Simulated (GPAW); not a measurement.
Runs of GPAW 26.7.0 on C. The structure is cubic, space group Fd-3m (No. 227). The conventional cell has a = 3.567 Å, b = 3.567 Å, c = 3.567 Å, α = 90.00°, β = 90.00°, γ = 90.00°. C (site symmetry -43m) has 4 C at 1.54 Å as nearest neighbours. This isn't the form of C at room conditions, which is graphite.

| task | level | potentials or basis | cell | smearing | band path | band points | optimizer | fmax | max steps | gap on the mesh (eV) | pressure (GPa) | relaxed volume (Å³/atom) |
| --- | --- | --- | --- | --- | --- | --- | --- | --- | --- | --- | --- | --- |
| single point | PBEsol | PAW data sets generated in the run's folder for this functional, pw | as given | gaussian 0.05 eV | - | - | - | - | - | 4.01 | -5.2 | - |
| band structure | revPBE | the program's PAW data sets (release 1.2.1) made for this functional, pw | as given | fermi-dirac 0.05 eV | GXWKGLUWLK,UX | 80 | - | - | - | 4.14 | 6.1 | - |
| relaxation of cell and atoms | RPBE | the program's PAW data sets (release 1.2.1) made for this functional, pw | relaxed | fermi-dirac 0.05 eV | - | - | LBFGS | 0.02 eV/Å | 40 | (a) | 0.1 | 5.77 |
| relaxation of cell and atoms | BLYP | PAW data sets generated in the run's folder for this functional, pw | relaxed | fermi-dirac 0.05 eV | - | - | BFGS | 0.02 eV/Å | 40 | 4.40 | 0.1 | 5.81 |
| band structure | PBEsol | PAW data sets generated in the run's folder for this functional, pw | as given | fermi-dirac 0.05 eV | GXWKGLUWLK,UX | 80 | - | - | - | 4.01 | -5.2 | - |
| relaxation of cell and atoms | revPBE+D4 | the program's PAW data sets (release 1.2.1) made for this functional, pw | relaxed | fermi-dirac 0.05 eV | - | - | LBFGS | 0.05 eV/Å | 40 | (b) | 0.1 | 5.58 |
| relaxation of cell and atoms | PBEsol+D3(BJ) | PAW data sets generated in the run's folder for this functional, pw | relaxed | fermi-dirac 0.05 eV | - | - | LBFGS | 0.02 eV/Å | 60 | (c) | 0.1 | 5.56 |
| band structure | BLYP | PAW data sets generated in the run's folder for this functional, pw | as given | fermi-dirac 0.05 eV | GXWKGLUWLK,UX | 100 | - | - | - | 4.46 | 10.6 | - |

Alike in all rows: no spin polarisation; k mesh 13 × 13 × 13; cutoff (eV) 800.

Q: Fill in the values left out.

A: (a) 4.11; (b) 4.17; (c) 4.05.

Caveats: an odd mesh through Γ misses points on the zone boundary, where band edges often lie (some runs); the real-space grid changes only in steps as the cell moves (some runs).

Runs at the PBE level aren't shown here.

Cost: 8 timed runs behind this (inputs of 2 atoms) took 15 to 57 s of wall time each (median 26 s), on one thread of Arm Neoverse V1 or Arm Neoverse V2. Among them: PBEsol single point, 15 s; revPBE band structure, 23 s; BLYP band structure, 25 s; PBEsol+D3(BJ) cell relaxation, 28 s; RPBE cell relaxation, 37 s; revPBE+D4 cell relaxation, 57 s. Each time covers all that its run computed. The hosts were shared, so the times are rough.
